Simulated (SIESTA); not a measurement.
**TaP under changes of volume**

One of the cells (15.756 Å³/atom); the others are scaled copies at fixed shape and fractional positions:

```
Ta P
1.0
    -1.66250    1.66250    5.70070
     1.66250   -1.66250    5.70070
     1.66250    1.66250   -5.70070
Ta P
2 2
Direct
  0.74958 0.74958 0.00000
  0.49958 0.99958 0.50000
  0.16642 0.16642 0.00000
  0.91642 0.41642 0.50000
```

The cell is a database's computed one.

```yaml
Program: SIESTA 5.4.2
Functional: LDA
Potentials_or_basis: PseudoDojo 0.4 standard (LDA files)
Basis: DZP (energy shift 0.003 Ry; two zetas on semicore shells)
Grid_cutoff: 800 Ry
Energy_shift: 0.003 Ry
k_mesh: 11 × 11 × 11
Occupations: fermi-dirac, width 0.05 eV
Spin: no spin polarisation
```

| volume (Å³/atom) | energy over the lowest point (meV/atom) | pressure (GPa) | largest force (eV/Å) |
| --- | --- | --- | --- |
| 14.811 | 7.26 | 6.3 | 0.043 |
| 15.126 | 0.00 | 1.1 | 0.033 |
| 15.441 | 2.44 | -3.5 | 0.025 |
| 15.756 | 13.59 | -7.7 | 0.017 |
| 16.071 | ? | ? | ? |
| 16.386 | 58.49 | -14.8 | 0.003 |
| 16.702 | 90.68 | -17.8 | 0.004 |

Q: What does the run at 16.071 Å³/atom give?

A: Energy over the lowest point 32.56 meV/atom; pressure -11.5 GPa; largest force 0.009 eV/Å.

Worked out: A Birch-Murnaghan fit of order 3 (a polynomial in V^(-2/3)) to the other rows has its minimum at 15.20 Å³/atom with B0 = V·E''(V) = 233 GPa and B' = 4.5 at fixed shape and positions, which overstates the stiffness. It gives 32.56 meV/atom at 16.071 Å³/atom, against the run's 32.56, and -dE/dV = -11.5 GPa, against -11.5.

Energies are extrapolated to zero smearing.

Caveats: short orbitals over semicore shells can move pressures by several GPa; the basis of atomic orbitals isn't converged, which shifts pressures, moduli and gaps.

Run times: 6 of the runs behind this (LDA single point; inputs of 4 atoms) needed 3.2 to 3.6 min of wall time each (median 3.4 min), on one thread of Arm Neoverse V2. Launch command of the longest: `siesta < TaP.fdf > TaP.out 2>&1`. The hosts were shared with other jobs, which can slow a run.
